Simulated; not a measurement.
Runs of the program on C. The structure is hexagonal, space group P6_3/mmc (No. 194). The conventional cell has a = 2.522 Å, b = 2.522 Å, c = 12.356 Å, α = 90.00°, β = 90.00°, γ = 120.00°. C (site symmetry 3m) is surrounded by 4 C at 1.54 Å. C (site symmetry 3m) has 4 C at 1.54 Å as nearest neighbours. C (site symmetry 3m) has 4 C at 1.54 Å as nearest neighbours. This is a hexagonal form of diamond, not graphite.

```tsv
task	level	potentials or basis	cell	cutoff (eV)	points for each segment of the path	gap on the mesh (eV)	pressure (GPa)	relaxed volume (Å³/atom)	largest force (eV/Å)
relaxation of cell and atoms	RPBE+D3(BJ)	built-in PAW	relaxed	420	-	4.51	0.0	5.54	-
relaxation of cell and atoms	PBEsol+D4	built-in PAW	relaxed	420	-	4.38	0.0	5.58	-
relaxation of cell and atoms	LDA	built-in PAW	relaxed	420	-	4.51	0.0	5.51	-
band structure	exchange-only PBE	built-in PAW	as given	420	10	4.69	32.2	-	0.33
band structure	PBE	built-in PAW polarizable	as given	420	10	4.39	(a)	-	0.33
band structure	revPBE	built-in PAW	as given	420	10	4.38	6.7	-	0.33
relaxation of cell and atoms	r2SCAN	built-in PAW	relaxed	500	-	4.69	0.0	5.64	-
relaxation of cell and atoms	PBE+D3(BJ)	built-in PAW	relaxed	420	-	4.47	0.0	5.63	-
band structure	RPBE	built-in PAW	as given	420	10	4.39	8.2	-	0.33
band structure	BLYP	built-in PAW	as given	420	10	4.68	11.3	-	0.32
relaxation of cell and atoms	revPBE	built-in PAW	relaxed	420	-	(b)	0.0	5.76	-
```

Alike in all rows: no spin polarisation; k mesh 12 × 12 × 3; smearing fermi-dirac 0.05 eV.

Question: Estimate the missing entries.

Answer: (a) 2.1; (b) 4.41.

Caveats: the PAW data sets come from PBE, with cores solved anew for the run's functional, which leaves a small shift of forces and pressure (some runs); the potentials were made for another functional, which shifts forces and pressure (some runs); the plane-wave basis is chosen anew once the cell has moved, so the energies of steps on either side of that aren't comparable (some runs); odd divisions of the mesh miss points on the zone boundary, where band edges often lie, so the gap on the mesh can be too wide (some runs); the pressure on the cell as given is tens of GPa (some runs).

A k mesh can miss the band edges.

Not every run made on this cell is shown here.

Time and hardware: 11 timed runs behind this (inputs of 12 atoms) took 4.3 to 19 s of wall time each (median 9.7 s), on 2 to 4 threads of various AMD EPYC, Arm Neoverse and Intel Xeon processors. For example: revPBE band structure, 4.3 s on 4 threads; PBE+D3(BJ) cell relaxation, 8.9 s on 4 threads; RPBE band structure, 9.7 s on 2 threads; revPBE cell relaxation, 11 s on 2 threads; r2SCAN cell relaxation, 17 s on 2 threads; PBEsol+D4 cell relaxation, 19 s on 4 threads. The times give a sense of scale, and aren't a controlled comparison. The hosts were shared, so the times are rough. The program was a development build.
